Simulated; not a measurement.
# Straining SiRu

Theory: DFT PBE, scalar-relativistic, plane waves, PAW. Run with 420 eV cutoff, 14×14×14 k-mesh, Gaussian smearing of 0.10 eV, no spin polarisation.

Starting point, cell and atoms relaxed:

```xyz
2
Lattice="2.9360 0.0000 0.0000 0.0000 2.9360 0.0000 0.0000 0.0000 2.9360" Properties=species:S:1:pos:R:3 pbc="T T T"
Si    1.4680    1.4680    1.4680
Ru    0.0000    0.0000    0.0000
```

Deformation: uniaxial strain along a, with the lengths of b and c and the atoms relaxed and the angles held, all within the symmetry that the strain leaves. Energies are extrapolated to zero smearing.

```tsv
strain (%)	ΔE (meV/atom)	a (Å)	b (Å)	c (Å)
-6.0	72.5	2.760	2.976	2.976
-4.0	30.4	2.819	2.962	2.962
-2.0	7.2	2.877	2.949	2.949
+0.0	0.0	2.936	2.936	2.936
+2.0	6.6	2.995	2.924	2.924
+4.0	25.1	3.053	2.912	2.912
+6.0	53.5	3.112	2.900	2.900
```

(1) What stiffness (1/V) d²E/dε² at zero strain does a cubic fit over all points give?

(2) How does the free axis b answer a small strain?

Results:

(1) A cubic fit gives (1/V) d²E/dε² = 444 GPa at zero strain (Young's modulus along this axis, angles held).

(2) Between the innermost points its strain is -0.21 times the applied one.

Wall time of the runs with 2 atoms in the input, where recorded: PBE single point, 3.6 s; PBE cell relaxation (6 runs), 39 to 44 s each. They ran on one thread (processor not recorded). This isn't a like-for-like benchmark. The program was a development build.
